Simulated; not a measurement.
Input and command of a calculation (plane waves; scalar-relativistic PAW potentials unless the input names others):

```yaml
crystal:
  lattice:
    - [0.0, 2.8338, 2.8338]
    - [2.8338, 0.0, 2.8338]
    - [2.8338, 2.8338, 0.0]
  atoms:
    - { symbol: Zn, position: [0.0, 0.0, 0.0] }
    - { symbol: Se, position: [0.6309019691, 0.7896993436, 0.7103006564] }
basis:
  ecutwfc: 420
kpoints:
  mp_grid: { grid: [8, 8, 8] }
hamiltonian:
  xc: lda
scf:
  occupations: { method: fermi_dirac, width: 0.3 }
  n_extra_bands: 0
  max_iter: 80
output:
  forces: true
  eigenvalues: true
  stress: true
```

```bash
dft run input.yaml --threads 1 --pin off --max-ram 2560MiB --backend cpu --events-out ev --progress --plain --runs-dir out
```

Task: What is wrong with this input?

Result: The program refuses it, because of too few bands (scf.n_extra_bands: not typed → 0). Also changed, but not at fault: scf.occupations: {"method": "gaussian", "width": 0.05} → {"method": "fermi_dirac", "width": 0.3}. With the sound run's settings it is accepted.

Abridged log:
```
Error: inconsistent input (scf.n_extra_bands, scf.occupations.method): n_bands = 14 leaves no empty band above the 14 bands per channel that the deck's 28 electrons occupy, and the occupations search for the Fermi level (a smearing at a finite width, or tetrahedra): a level found among occupied bands alone can fill a metal as an insulator; raise scf.n_extra_bands until at least 15 bands are solved (omitted, it auto-derives to 19) (see scf.n_extra_bands in the input reference)
```